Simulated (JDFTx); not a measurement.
CdPbS2 under changes of volume

One of the cells (24.251 Å³/atom); the others are scaled copies at fixed shape and fractional positions:

```
CELL_PARAMETERS angstrom
4.09158 0.00000 0.00000
0.00000 4.09158 0.00000
0.00000 0.00000 5.79443
ATOMIC_POSITIONS crystal
Pb 0.50000 0.50000 0.50000
Cd 0.00000 0.00000 0.00000
S 0.50000 0.50000 0.00000
S 0.00000 0.00000 0.50000
```

The cell comes from a database or a generator and needn't be the stable form of this composition.

| Property | Result |
| --- | --- |
| Program | JDFTx 1.7.0 (patched build) |
| Functional | PBEsol |
| Potentials or basis | PseudoDojo-SR-PBEsol-0.4.1-standard with smoothed tails |
| Cutoff | 1388 eV |
| Density cutoff | 11102 eV |
| k mesh | 7 × 7 × 5 |
| Occupations | fermi-dirac, width 0.05 eV |
| Spin | no spin polarisation |

| volume (Å³/atom) | energy over the lowest point (meV/atom) | pressure (GPa) |
| --- | --- | --- |
| 22.796 | 0.00 | -0.1 |
| 23.281 | ? | ? |
| 23.766 | 8.44 | -2.6 |
| 24.251 | 17.93 | -3.7 |
| 24.736 | 30.42 | -4.6 |
| 25.221 | 45.57 | -5.4 |
| 25.706 | 63.09 | -6.2 |

Q: What does the run at 23.281 Å³/atom give?

A: Energy over the lowest point 2.32 meV/atom; pressure -1.4 GPa.

Worked out: A Birch-Murnaghan fit of order 3 (a polynomial in V^(-2/3)) to the other rows has its minimum at 22.76 Å³/atom, just outside them, with B0 = V·E''(V) = 67 GPa and B' = 4.5 at fixed shape and positions, which overstates the stiffness. It gives 2.32 meV/atom at 23.281 Å³/atom, against the run's 2.32, and -dE/dV = -1.4 GPa, against -1.4.

Energies are extrapolated to zero smearing.

Time and hardware: 7 timed runs behind this (PBEsol equation of state; inputs of 4 atoms) took 5.2 to 5.4 min of wall time each (median 5.3 min), on one thread of Intel Xeon 6975P-C (Granite Rapids). Launch command: `jdftx -c 1 -i CdPbS2.in -o CdPbS2.out`. The hosts were shared, so the times are rough.
